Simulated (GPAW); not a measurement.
# Ru (P6_3/mmc) in GPAW: settings compared

Aim: see how the results for Ru move with the level of theory and the settings. Levels: PBEsol, RPBE. Tasks: relaxation of cell and atoms.

Program: GPAW 26.7.0. These are calculated values, not measurements. Logs are shortened: lines on timing, memory, paths and dates and some standing lists are left out, and cuts for length are marked. The log counts tension as positive stress, the text compression.

## Step 1: The crystal as given

It takes space group P6_3/mmc (No. 194, hexagonal). The conventional cell has a = 2.706 Å, b = 2.706 Å, c = 4.282 Å, α = 90.00°, β = 90.00°, γ = 120.00°. Ru (site symmetry -6m2) is surrounded by 12 Ru at 2.65 to 2.71 Å.

## Step 2: Relaxation of cell and atoms, PBEsol

run.py reads:

```python
from ase import Atoms
from ase.filters import FrechetCellFilter
from ase.io import write
from ase.optimize import LBFGS
from gpaw import GPAW, PW, setup_paths

setup_paths.insert(0, '.')

atoms = Atoms(['Ru', 'Ru'],
              cell=[[2.7058, 0.0, 0.0],
                    [-1.3529, 2.3432915376, 0.0],
                    [0.0, 0.0, 4.2819]],
              scaled_positions=[[0.6666666667, 0.3333333333, 0.75],
                                [0.3333333333, 0.6666666667, 0.25]],
              pbc=True)

calc = GPAW(mode=PW(600),
            xc='PBEsol',
            kpts={'size': (8, 8, 5), 'gamma': True},
            occupations={'name': 'fermi-dirac', 'width': 0.05},
            nbands=29,
            convergence={'density': 1e-06, 'energy': 1e-06, 'eigenstates': 1e-10},
            maxiter=150,
            txt='gpaw.txt')
atoms.calc = calc
opt = LBFGS(FrechetCellFilter(atoms), trajectory='relax.traj', logfile='-')
done = opt.run(fmax=0.05, steps=60)
calc.write('gs.gpw')
write('result.traj', atoms)
print('Converged:', done)
print('Cell:', atoms.cell.cellpar().round(4))
print('Volume:', round(atoms.get_volume(), 4))
print(atoms.get_scaled_positions().round(5))
```

Potentials or basis: PAW data sets generated in the run's folder for this functional, pw.

Command:

```console
gpaw-setup -f PBEsol Ru
OMP_NUM_THREADS=1 python run.py
```

gpaw.txt:

```text
__  _  _
 | _ |_)|_||  |
 |__||  | ||/\| - 26.7.0

Input parameters:
  mode=PW(ecut=600.0),
  convergence={'density': 1e-06, 'energy': 1e-06, 'eigenstates': 1e-10},
  kpts=MonkhorstPack(size=(8, 8, 5), gamma=True),
  maxiter=150,
  nbands=29,
  occupations=Occupations(name='fermi-dirac', width=0.05),
  xc=XC(name='PBEsol')

Diagonalizing LCAO Hamiltonian
Converting LCAO to pw mode

          Ru

        Ru

Atoms  # Å, Bohr magnetons
|   | symbol |         x |        y |        z |    initial magnetic moments |
|---|--------|-----------|----------|----------|-----------------------------|
| 0 |     Ru |  1.352900 | 0.781097 | 3.211425 | ( 0.0000,  0.0000,  0.0000) |
| 1 |     Ru | -0.000000 | 1.562194 | 1.070475 | ( 0.0000,  0.0000,  0.0000) |

Unit cell  # Å
| periodic |         x |        y |        z |  lengths |     angles |
|----------|-----------|----------|----------|----------|------------|
|      yes |  2.705800 | 0.000000 | 0.000000 | 2.705800 |  90.000000 |
|      yes | -1.352900 | 2.343292 | 0.000000 | 2.705800 |  90.000000 |
|      yes |  0.000000 | 0.000000 | 4.281900 | 4.281900 | 120.000000 |

Number of symmetries: 12
Symmetry operations  # r_c * U_cc + t_c -> r_c
|    | kind |            matrix            |
|----|------|------------------------------|
|  0 |  σ   |  1, 1, 0,  0,-1, 0,  0, 0, 1 |
|  1 |  S6  |  1, 1, 0, -1, 0, 0,  0, 0,-1 |
|  2 |  E   |  1, 0, 0,  0, 1, 0,  0, 0, 1 |
|  3 |  C2  |  1, 0, 0, -1,-1, 0,  0, 0,-1 |
|  4 |  C2  |  0, 1, 0,  1, 0, 0,  0, 0,-1 |
|  5 |  C3  |  0, 1, 0, -1,-1, 0,  0, 0, 1 |
|  6 |  S6  |  0,-1, 0,  1, 1, 0,  0, 0,-1 |
|  7 |  σ   |  0,-1, 0, -1, 0, 0,  0, 0, 1 |
|  8 |  σ   | -1, 0, 0,  1, 1, 0,  0, 0, 1 |
|  9 |  i   | -1, 0, 0,  0,-1, 0,  0, 0,-1 |
| 10 |  C3  | -1,-1, 0,  1, 0, 0,  0, 0, 1 |
| 11 |  C2  | -1,-1, 0,  0, 1, 0,  0, 0,-1 |

BZ-sampling:
  Number of BZ points: 320
  Number of IBZ points: 40

  Monkhorst-Pack size: [8, 8, 5]
  Monkhorst-Pack shift: [0.0625, 0.0625, 0.0]

K-points  # in reciprocal-cell coordinates
|     |                                coordinates |     weight |
|-----|--------------------------------------------|------------|
|   0 | (  0.00000000,   0.00000000,   0.00000000) | 0.00312500 |
|   1 | (  0.00000000,   0.00000000,   0.20000000) | 0.00625000 |
|   2 | (  0.00000000,   0.00000000,   0.40000000) | 0.00625000 |
|   3 | (  0.12500000,   0.00000000,  -0.40000000) | 0.01875000 |
|   4 | (  0.12500000,   0.00000000,  -0.20000000) | 0.01875000 |
|   5 | (  0.12500000,   0.00000000,   0.00000000) | 0.01875000 |
|   6 | (  0.12500000,   0.00000000,   0.20000000) | 0.01875000 |
|   7 | (  0.12500000,   0.00000000,   0.40000000) | 0.01875000 |
|   8 | (  0.25000000,  -0.12500000,   0.00000000) | 0.01875000 |
|   9 | (  0.25000000,  -0.12500000,   0.20000000) | 0.03750000 |
| ... |                                            |            |
|  39 | (  0.50000000,   0.50000000,   0.40000000) | 0.01875000 |

Plane wave coefficients: 929
Cutoff: 600.0 eV
[... 114 lines left out ...]
Fermi level: 13.277
Eigenvalues  # (at kpt = [0.000, 0.000, 0.000])
| band index |      eig [eV] | occ [0-2] |
|------------|---------------|-----------|
|          0 |       -59.752 |     2.000 |
|        ... |               |           |
|          9 |         7.119 |     2.000 |
|         10 |        10.710 |     2.000 |
|         11 |        10.710 |     2.000 |
|         12 |        10.879 |     2.000 |
|         13 |        11.390 |     2.000 |
|         14 |        11.390 |     2.000 |
[... 8 lines left out ...]
|         23 |        31.814 |     0.000 |
|         24 |        36.578 |     0.000 |
|        ... |               |           |
|         28 |        38.303 |     0.000 |

No gap
No difference between direct/indirect transitions

Stress tensor  # eV/Ang^3
|         x |         y |        z |
|-----------|-----------|----------|
|  0.044230 | -0.000000 | 0.000000 |
| -0.000000 |  0.044230 | 0.000000 |
|  0.000000 |  0.000000 | 0.051259 |

Forces  # eV/Ang
|        x |        y |        z |
|----------|----------|----------|
| -0.00000 |  0.00000 | -0.00002 |  # Ru   0
|  0.00000 | -0.00000 |  0.00002 |  # Ru   1

Interpolating wave functions to new cell

          Ru

        Ru

Atoms  # Å, Bohr magnetons
|   | symbol |         x |        y |        z |    initial magnetic moments |
|---|--------|-----------|----------|----------|-----------------------------|
| 0 |     Ru |  1.347110 | 0.777755 | 3.195503 | ( 0.0000,  0.0000,  0.0000) |
| 1 |     Ru | -0.000000 | 1.555509 | 1.065168 | ( 0.0000,  0.0000,  0.0000) |

Unit cell  # Å
| periodic |         x |         y |         z |  lengths |     angles |
|----------|-----------|-----------|-----------|----------|------------|
|      yes |  2.694221 |  0.000000 | -0.000000 | 2.694221 |  90.000000 |
|      yes | -1.347110 |  2.333264 | -0.000000 | 2.694221 |  90.000000 |
|      yes |  0.000000 | -0.000000 |  4.260671 | 4.260671 | 120.000000 |

Number of symmetries: 12
Symmetry operations  # r_c * U_cc + t_c -> r_c
|    | kind |            matrix            |
|----|------|------------------------------|
|  0 |  σ   |  1, 1, 0,  0,-1, 0,  0, 0, 1 |
|  1 |  S6  |  1, 1, 0, -1, 0, 0,  0, 0,-1 |
|  2 |  E   |  1, 0, 0,  0, 1, 0,  0, 0, 1 |
|  3 |  C2  |  1, 0, 0, -1,-1, 0,  0, 0,-1 |
|  4 |  C2  |  0, 1, 0,  1, 0, 0,  0, 0,-1 |
|  5 |  C3  |  0, 1, 0, -1,-1, 0,  0, 0, 1 |
|  6 |  S6  |  0,-1, 0,  1, 1, 0,  0, 0,-1 |
|  7 |  σ   |  0,-1, 0, -1, 0, 0,  0, 0, 1 |
|  8 |  σ   | -1, 0, 0,  1, 1, 0,  0, 0, 1 |
|  9 |  i   | -1, 0, 0,  0,-1, 0,  0, 0,-1 |
| 10 |  C3  | -1,-1, 0,  1, 0, 0,  0, 0, 1 |
| 11 |  C2  | -1,-1, 0,  0, 1, 0,  0, 0,-1 |

BZ-sampling:
  Number of BZ points: 320
  Number of IBZ points: 40

  Monkhorst-Pack size: [8, 8, 5]
  Monkhorst-Pack shift: [0.0625, 0.0625, 0.0]

K-points  # in reciprocal-cell coordinates
|     |                                coordinates |     weight |
|-----|--------------------------------------------|------------|
|   0 | (  0.00000000,   0.00000000,   0.00000000) | 0.00312500 |
|   1 | (  0.00000000,   0.00000000,   0.20000000) | 0.00625000 |
|   2 | (  0.00000000,   0.00000000,   0.40000000) | 0.00625000 |
|   3 | (  0.12500000,   0.00000000,  -0.40000000) | 0.01875000 |
|   4 | (  0.12500000,   0.00000000,  -0.20000000) | 0.01875000 |
|   5 | (  0.12500000,   0.00000000,   0.00000000) | 0.01875000 |
|   6 | (  0.12500000,   0.00000000,   0.20000000) | 0.01875000 |
|   7 | (  0.12500000,   0.00000000,   0.40000000) | 0.01875000 |
|   8 | (  0.25000000,  -0.12500000,   0.00000000) | 0.01875000 |
|   9 | (  0.25000000,  -0.12500000,   0.20000000) | 0.03750000 |
| ... |                                            |            |
|  39 | (  0.50000000,   0.50000000,   0.40000000) | 0.01875000 |

Plane wave coefficients: 929
Cutoff: 600.0 eV
[... 112 lines left out ...]
Fermi level: 13.537
Eigenvalues  # (at kpt = [0.000, 0.000, 0.000])
| band index |      eig [eV] | occ [0-2] |
|------------|---------------|-----------|
|          0 |       -59.522 |     2.000 |
|        ... |               |           |
|          9 |         7.269 |     2.000 |
|         10 |        10.911 |     2.000 |
|         11 |        10.911 |     2.000 |
|         12 |        11.093 |     2.000 |
|         13 |        11.609 |     2.000 |
|         14 |        11.609 |     2.000 |
[... 8 lines left out ...]
|         23 |        32.129 |     0.000 |
|         24 |        37.043 |     0.000 |
|        ... |               |           |
|         28 |        38.678 |     0.000 |

No gap
No difference between direct/indirect transitions

Stress tensor  # eV/Ang^3
|         x |         y |         z |
|-----------|-----------|-----------|
|  0.018344 | -0.000000 |  0.000000 |
| -0.000000 |  0.018344 | -0.000000 |
|  0.000000 | -0.000000 |  0.021837 |

Forces  # eV/Ang
|        x |        y |        z |
|----------|----------|----------|
| -0.00000 | -0.00000 | -0.00000 |  # Ru   0
| -0.00000 |  0.00000 |  0.00000 |  # Ru   1

Interpolating wave functions to new cell

          Ru

        Ru

Atoms  # Å, Bohr magnetons
|   | symbol |         x |        y |        z |    initial magnetic moments |
|---|--------|-----------|----------|----------|-----------------------------|
| 0 |     Ru |  1.343085 | 0.775430 | 3.184138 | ( 0.0000,  0.0000,  0.0000) |
| 1 |     Ru | -0.000000 | 1.550861 | 1.061380 | ( 0.0000,  0.0000,  0.0000) |

Unit cell  # Å
| periodic |         x |        y |        z |  lengths |     angles |
|----------|-----------|----------|----------|----------|------------|
|      yes |  2.686169 | 0.000000 | 0.000000 | 2.686169 |  90.000000 |
|      yes | -1.343085 | 2.326291 | 0.000000 | 2.686169 |  90.000000 |
|      yes | -0.000000 | 0.000000 | 4.245518 | 4.245518 | 120.000000 |

Number of symmetries: 12
Symmetry operations  # r_c * U_cc + t_c -> r_c
|    | kind |            matrix            |
|----|------|------------------------------|
|  0 |  σ   |  1, 1, 0,  0,-1, 0,  0, 0, 1 |
|  1 |  S6  |  1, 1, 0, -1, 0, 0,  0, 0,-1 |
|  2 |  E   |  1, 0, 0,  0, 1, 0,  0, 0, 1 |
|  3 |  C2  |  1, 0, 0, -1,-1, 0,  0, 0,-1 |
|  4 |  C2  |  0, 1, 0,  1, 0, 0,  0, 0,-1 |
|  5 |  C3  |  0, 1, 0, -1,-1, 0,  0, 0, 1 |
|  6 |  S6  |  0,-1, 0,  1, 1, 0,  0, 0,-1 |
|  7 |  σ   |  0,-1, 0, -1, 0, 0,  0, 0, 1 |
|  8 |  σ   | -1, 0, 0,  1, 1, 0,  0, 0, 1 |
|  9 |  i   | -1, 0, 0,  0,-1, 0,  0, 0,-1 |
| 10 |  C3  | -1,-1, 0,  1, 0, 0,  0, 0, 1 |
| 11 |  C2  | -1,-1, 0,  0, 1, 0,  0, 0,-1 |

BZ-sampling:
  Number of BZ points: 320
  Number of IBZ points: 40

  Monkhorst-Pack size: [8, 8, 5]
  Monkhorst-Pack shift: [0.0625, 0.0625, 0.0]

K-points  # in reciprocal-cell coordinates
|     |                                coordinates |     weight |
|-----|--------------------------------------------|------------|
|   0 | (  0.00000000,   0.00000000,   0.00000000) | 0.00312500 |
|   1 | (  0.00000000,   0.00000000,   0.20000000) | 0.00625000 |
|   2 | (  0.00000000,   0.00000000,   0.40000000) | 0.00625000 |
|   3 | (  0.12500000,   0.00000000,  -0.40000000) | 0.01875000 |
|   4 | (  0.12500000,   0.00000000,  -0.20000000) | 0.01875000 |
|   5 | (  0.12500000,   0.00000000,   0.00000000) | 0.01875000 |
|   6 | (  0.12500000,   0.00000000,   0.20000000) | 0.01875000 |
|   7 | (  0.12500000,   0.00000000,   0.40000000) | 0.01875000 |
|   8 | (  0.25000000,  -0.12500000,   0.00000000) | 0.01875000 |
|   9 | (  0.25000000,  -0.12500000,   0.20000000) | 0.03750000 |
| ... |                                            |            |
|  39 | (  0.50000000,   0.50000000,   0.40000000) | 0.01875000 |

Plane wave coefficients: 911
Cutoff: 600.0 eV
[... 112 lines left out ...]
Fermi level: 13.723
Eigenvalues  # (at kpt = [0.000, 0.000, 0.000])
| band index |      eig [eV] | occ [0-2] |
|------------|---------------|-----------|
|          0 |       -59.359 |     2.000 |
|        ... |               |           |
|          9 |         7.375 |     2.000 |
|         10 |        11.054 |     2.000 |
|         11 |        11.054 |     2.000 |
|         12 |        11.246 |     2.000 |
|         13 |        11.765 |     2.000 |
|         14 |        11.765 |     2.000 |
[... 8 lines left out ...]
|         23 |        32.354 |     0.000 |
|         24 |        37.373 |     0.000 |
|        ... |               |           |
|         28 |        38.944 |     0.000 |

No gap
No difference between direct/indirect transitions

Stress tensor  # eV/Ang^3
|         x |         y |         z |
|-----------|-----------|-----------|
| -0.000872 |  0.000000 |  0.000000 |
|  0.000000 | -0.000872 | -0.000000 |
|  0.000000 | -0.000000 | -0.000306 |

Forces  # eV/Ang
|       x |       y |        z |
|---------|---------|----------|
| 0.00000 | 0.00000 |  0.00001 |  # Ru   0
| 0.00000 | 0.00000 | -0.00001 |  # Ru   1

# Writing to gs.gpw (mode='')
```

Wall time 63 s (1 thread of Arm Neoverse V1, shared host); peak memory 0.17 GiB.

Results:

```
Free energy                            : -20.8506 eV
Relaxed volume                         : 13.26 Å³/atom
Relaxed cell                           : a = 2.686 Å, b = 2.686 Å, c = 4.246 Å, α = 90.00°, β = 90.00°, γ = 120.00°
Space group after relaxing (to 0.05 Å) : P6_3/mmc (No. 194)
Energy gained by relaxing              : 6.7 meV/atom
Ionic steps                            : 3
Pressure after relaxing                : 0.1 GPa
Band gap on the k mesh                 : none (metal or under the smearing width)
```

The path:
```csv
step,energy change (eV),largest force (eV/Å),pressure (GPa),volume (Å³)
1,0.0000,0.0000,-7.46,27.15
2,-0.0115,0.0000,-3.13,26.78
3,-0.0135,0.0000,0.11,26.53
```

Final structure:
```
CELL_PARAMETERS angstrom
2.68617 0.00000 0.00000
-1.34308 2.32629 0.00000
0.00000 0.00000 4.24552
ATOMIC_POSITIONS crystal
Ru 0.66667 0.33333 0.75000
Ru 0.33333 0.66667 0.25000
```

Caveat: the real-space grid changes only in steps as the cell moves.

[end of part 1 of 2]
